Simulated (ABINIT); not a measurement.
Wanted: the native input for an ABINIT 10.8.3 (patched build) run.

| Property | Result |
| --- | --- |
| Task | equation of state |
| Functional | RPBE |
| Potentials or basis | JTH PAW PBE v2.0 |
| Cutoff | 517 eV |
| k mesh | 8 × 8 × 5 |
| Occupations | fermi-dirac, width 0.05 eV |
| Spin | no spin polarisation |
| Fine-grid cutoff | 1034.03 eV |
| Exchange and correlation inside the PAW spheres | full angular mesh (pawxcdev 0, this build's default; the released program takes 1) |

The system is CaSi2.

```
Ca Si
1.0
     3.85000    0.00000    0.00000
    -1.92500    3.33420    0.00000
     0.00000    0.00000    5.20000
Ca Si
1 2
Direct
  0.00000 0.00000 0.00000
  0.66667 0.33333 0.60000
  0.33333 0.66667 0.40000
```

Measurements of this composition are mostly on another form, of space group No. 166.

One way to write it, as run:

run.abi

```
ndtset 7
getwfk -1
scalecart1 3*0.9795861087
scalecart2 3*0.9864848297
scalecart3 3*0.9932883884
scalecart4 3*1.0000000000
scalecart5 3*1.0066227096
scalecart6 3*1.0131594038
scalecart7 3*1.0196128224

pp_dirpath "./"
pseudos "Ca.GGA_PBE-JTH.xml, Si.GGA_PBE-JTH.xml"

acell 3*1.0
rprim
     7.2754455798     0.0000000000     0.0000000000
    -3.6377227899     6.3007206960     0.0000000000
     0.0000000000     0.0000000000     9.8265758481
ntypat 2
znucl 20 14
natom 3
typat 1 2 2
xred
     0.0000000000     0.0000000000     0.0000000000
     0.6666666667     0.3333333333     0.6000000000
     0.3333333333     0.6666666667     0.4000000000

ecut 19.0
pawecutdg 38.0

kptopt 1
ngkpt 8 8 5
nshiftk 1
shiftk 0.0 0.0 0.0

ixc 15

nband 13
occopt 3
tsmear 0.05 eV

nstep 100
tolvrs 1.0e-9

iomode 3
prtwf 1
prtden 0
prteig 0
prtebands 0
enunit 1
```

Potentials or basis: JTH PAW PBE v2.0.

Command:

```sh
$ abinit run.abi > log 2>&1
```

It gave:

- Equilibrium volume: 22.37 Å³/atom
- Bulk modulus at fixed shape and positions: 60 GPa
- Pressure derivative of the bulk modulus: 4.1

Caveat: pressures at fixed basis lie under the slope of the energies; the cell was scaled at fixed shape and fractional positions, which overstates the stiffness of a crystal with free parameters, most of all of layers and chains; the PAW data sets were made with another functional, which shifts forces and pressure a little.

Wall time 2.7 min on 1 thread of Arm Neoverse V2, on a shared host, peak memory 0.17 GiB.
